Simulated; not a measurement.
# Field gradients of In3GaN4 from run to run

Cell of run 1: a computed structure from the Materials Project (it need not be an observed phase), atoms as given.

Space group P6_3mc (No. 186); a = 6.9715, c = 5.6681 Å, γ = 120.00°.

```
site  Wyckoff  site symmetry       x       y       z
  In       6c            .m.  0.1696  0.8304  0.4991
  Ga       2b            3m.  0.6667  0.3333  0.4994
  N9       6c            .m.  0.1770  0.8230  0.8858
 N12       2b            3m.  0.6667  0.3333  0.8461
```

One atom of each set is listed.

All runs are DFT with the program (plane waves and PAW, scalar-relativistic unless spin–orbit coupling is named, Γ-centred meshes, Fermi–Dirac smearing where given) in this cell.

Run 1: PBE, gradients read without the response of the cores, atoms as given; 420 eV, 6×6×6 k-points, smearing 0.05 eV.
Run 2: r2SCAN, gradients read without the response of the cores, atoms as given; 500 eV, 6×6×6 k-points, smearing 0.05 eV.
Run 3: PBE, gradients read without the response of the cores, atoms as given; 550 eV, 6×6×6 k-points, smearing 0.05 eV.

| run | In V_zz (η) | N9 V_zz (η) | N12 V_zz (η) |
| --- | --- | --- | --- |
| 1 | 3.14 (0.24) | 0.79 (0.43) | 0.93 (0.00) |
| 2 | 3.12 (0.23) | 0.85 (0.47) | 0.97 (0.00) |
| 3 | ? | ? | ? |

V_zz in 10²¹ V/m²; 3 of the 4 sets of like atoms are followed.

(1) Estimate the row of run 3.

## Answers

(1) In: 3.15 (0.24); N9: 0.79 (0.43); N12: 0.93 (0.00). It lies nearest to run 1, from whose tensors on these sites it differs by 0.01 at most (largest principal value of the difference). Taken one at a time, the functional (r2SCAN with its higher cutoff) moves the tensors on these sites by up to 0.06 (largest principal value of the change, on In), the cutoff by 0.01.

Without spin–orbit coupling (the program notes it for In) the gradients can shift by some per cent, and by up to a factor of two, as the program warns. Semilocal functionals make gaps too small and can close them, so the real compound need not be a metal. In run 2 the gap is small for the k-mesh or the smearing, and small gradients can still move by 0.1 × 10²¹ V/m² or more. In runs 1, 3 there is no gap above 0.1 eV, so the gradients can move by 10 % or more with the k-mesh.

Run times: 3 timed runs behind this (inputs of 16 atoms) took 21 to 40 s of wall time each, on one thread of AMD EPYC 9R45 (Zen 5). Launch command: `dft run input.yaml --threads 1 --pin off --max-ram 3072MiB --backend cpu --events-out ev --progress --plain --runs-dir out`. The hosts were shared, and the program was a development build.
